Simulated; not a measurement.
Runs of the program on YSe. Symmetry: Fm-3m, No. 225, cubic system. The conventional cell has a = 5.703 Å, b = 5.703 Å, c = 5.703 Å, α = 90.00°, β = 90.00°, γ = 90.00°. Around Y (site symmetry m-3m) lie 6 Se at 2.85 Å. Around Se (site symmetry m-3m) lie 6 Y at 2.85 Å.

```tsv
task	level	potentials or basis	spin	U	cell	k mesh	cutoff (eV)	smearing	driver	hubbard projectors	double counting	eos	delta	other keys	gap on the mesh (eV)	pressure (GPa)
computed Hubbard U	LDA+U	JTH PAW	off	Y d U = 2 eV	as given	7 × 7 × 7	900	cold 0.01 eV	chain	ortho-atomic	fll (the default)	-	-	scf.n_extra_bands = 32	-	-0.1
single point	revPBE+D3(BJ)	built-in PAW	SOC, no magnetisation	-	cell strained at random at fixed volume	6 × 6 × 6	420	gaussian 0.1 eV	chain	-	-	-	-	-	none	-1.3
single point	revPBE+D3(BJ)	built-in PAW	SOC, no magnetisation	-	cell strained at random at fixed volume	6 × 6 × 6	420	gaussian 0.1 eV	-	-	-	-	-	-	none	-1.3
phonons	LDA+D3(BJ)+ATM	JTH PAW LDA	off	-	as given	7 × 7 × 7	870	fermi-dirac 0.05 eV	calculator	-	-	-	0.02	crystal.symmetry = detect False; scf.mixing.algorithm = broyden; …	-	(a)
```

**Question.** Estimate the missing entries.

**Answer.** (a) -5.5.

Caveats: pairwise dispersion overbinds metals, which lowers pressure and volume (some runs); the thresholds are loose for stress (some runs); the potentials were made for another functional, which shifts forces and pressure (some runs); the PAW data sets come from PBE, with cores solved anew for the run's functional, which leaves a small shift of forces and pressure (some runs); the cell is more than 3 GPa from zero pressure, which shifts response properties (some runs); the dispersion damping was fitted for another functional or another form of the correction (some runs).

A k mesh can miss the band edges, and rows without SOC leave out spin-orbit coupling on Se, Y.

A gap of «none» marks a metal or a gap under the smearing width.

The runs don't all hold the same shells in valence.

Runs at the PBE level aren't shown here.

Cost: 4 timed runs behind this took 21 s to 5.8 min of wall time each, on 2 threads of Arm Neoverse V2. The hosts were shared, so the times are rough. The program was a development build.
